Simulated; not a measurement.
# Eigenvalues along a path: CSO

```
C S O
1.0
     2.85338    1.64740    1.75285
    -2.85338    1.64740    1.75285
     0.00000   -3.29480    1.75285
C S O
1 1 1
Direct
  0.79770 0.79770 0.79770
  0.54100 0.54100 0.54100
  0.99149 0.99149 0.99149
```

The base volume is that of a database entry, so it needn't be at zero pressure; the structure needn't be the stable phase, at rest or compressed.

Computed with an electronic-structure code; functional PBE, scalar-relativistic. Settings: a Γ-centred 7×7×7 k mesh, Fermi–Dirac smearing of 0.03 eV, no spin polarisation. Methods: LAPW: all electrons, basis error target 1 meV/atom.

This run: volume at 0.65 of the series' base cell.

The structure type is held throughout; the real material can change phase at far lower pressure.

Path points, in fractions of the reciprocal vectors: Γ (0.000, 0.000, 0.000), L (0.500, 0.000, 0.000), T (0.500, -0.500, 0.500), P0 (0.355, -0.645, 0.355), P2 (0.355, 0.355, 0.355), F (0.500, -0.500, 0.000). The distance column jumps between branches of the path. Levels in eV from the valence-band top; bands 7 to 16, counted from the lowest band of the run. The gap is 5.73 eV, the pressure 61.5 GPa.

```
# k(1/Å) point b7 b8 b9 b10 b11 b12 b13 b14 b15 b16
0.000 Γ -23.41 -14.93 -6.64 -5.76 -5.76 -3.77 -0.31 -0.31 6.01 6.01
0.145 - -23.41 -14.93 -6.63 -5.79 -5.76 -3.80 -0.35 -0.29 6.01 6.04
0.291 - -23.40 -14.92 -6.59 -5.87 -5.77 -3.89 -0.46 -0.24 6.10 6.10
0.436 - -23.39 -14.90 -6.55 -5.95 -5.77 -4.02 -0.61 -0.16 6.18 6.33
0.582 - -23.39 -14.89 -6.53 -5.99 -5.78 -4.16 -0.75 -0.08 6.27 6.64
0.727 - -23.38 -14.88 -6.55 -5.98 -5.79 -4.27 -0.86 -0.02 6.34 6.90
0.872 L -23.38 -14.88 -6.56 -5.96 -5.79 -4.31 -0.89 0.00 6.37 7.01
1.056 - -23.38 -14.87 -6.55 -5.99 -5.83 -4.33 -0.88 -0.05 6.44 7.10
1.239 - -23.37 -14.83 -6.52 -6.07 -5.91 -4.38 -0.87 -0.19 6.65 7.29
1.423 - -23.36 -14.78 -6.48 -6.19 -5.99 -4.42 -0.88 -0.43 6.95 7.45
1.606 - -23.35 -14.73 -6.45 -6.32 -6.04 -4.43 -0.93 -0.70 7.22 7.50
1.790 - -23.34 -14.70 -6.44 -6.41 -6.07 -4.41 -1.00 -0.94 7.40 7.48
1.973 T -23.34 -14.68 -6.44 -6.44 -6.07 -4.40 -1.03 -1.03 7.46 7.46
2.060 - -23.34 -14.68 -6.44 -6.44 -6.10 -4.37 -1.01 -1.01 7.40 7.40
2.146 - -23.34 -14.69 -6.45 -6.45 -6.17 -4.29 -0.94 -0.94 7.23 7.23
2.233 - -23.34 -14.69 -6.45 -6.45 -6.27 -4.19 -0.85 -0.85 6.99 6.99
2.319 - -23.34 -14.69 -6.45 -6.45 -6.36 -4.09 -0.72 -0.72 6.73 6.73
2.405 - -23.35 -14.70 -6.45 -6.45 -6.44 -4.02 -0.59 -0.59 6.49 6.49
2.492 P0 -23.35 -14.71 -6.49 -6.44 -6.44 -3.98 -0.46 -0.46 6.30 6.30
4.237 P2 -23.35 -14.71 -6.49 -6.44 -6.44 -3.98 -0.46 -0.46 6.30 6.30
4.449 - -23.36 -14.77 -6.46 -6.37 -6.37 -4.05 -0.23 -0.23 6.15 6.15
4.661 - -23.37 -14.83 -6.26 -6.24 -6.24 -4.30 -0.20 -0.20 6.43 6.43
4.873 - -23.38 -14.89 -6.13 -6.08 -6.08 -4.44 -0.29 -0.29 6.76 6.76
5.086 - -23.40 -14.92 -6.29 -5.91 -5.91 -4.24 -0.35 -0.35 6.62 6.62
5.298 - -23.41 -14.93 -6.54 -5.80 -5.80 -3.91 -0.34 -0.34 6.22 6.22
5.510 Γ -23.41 -14.93 -6.64 -5.76 -5.76 -3.77 -0.31 -0.31 6.01 6.01
5.694 - -23.41 -14.92 -6.67 -5.80 -5.77 -3.77 -0.33 -0.31 5.83 6.05
5.877 - -23.40 -14.89 -6.73 -5.90 -5.81 -3.78 -0.39 -0.31 5.73 6.13
6.061 - -23.38 -14.85 -6.79 -6.05 -5.85 -3.83 -0.42 -0.28 5.85 6.21
6.244 - -23.37 -14.80 -6.82 -6.24 -5.89 -3.90 -0.40 -0.25 6.00 6.27
6.428 - -23.36 -14.77 -6.79 -6.42 -5.92 -3.97 -0.33 -0.24 6.01 6.36
6.611 F -23.36 -14.75 -6.75 -6.52 -5.93 -3.99 -0.26 -0.26 5.99 6.42
```

The run behind this (3 atoms in its input) needed 2.3 min of wall time on one thread of AMD EPYC 7R43 (Zen 3), with a peak memory of 2.3 GiB. Command: `dft run input.yaml --threads 1 --pin off --max-ram 3072MiB --backend cpu --events-out ev --progress --plain --runs-dir out`. The host was shared, and the program was a development build.
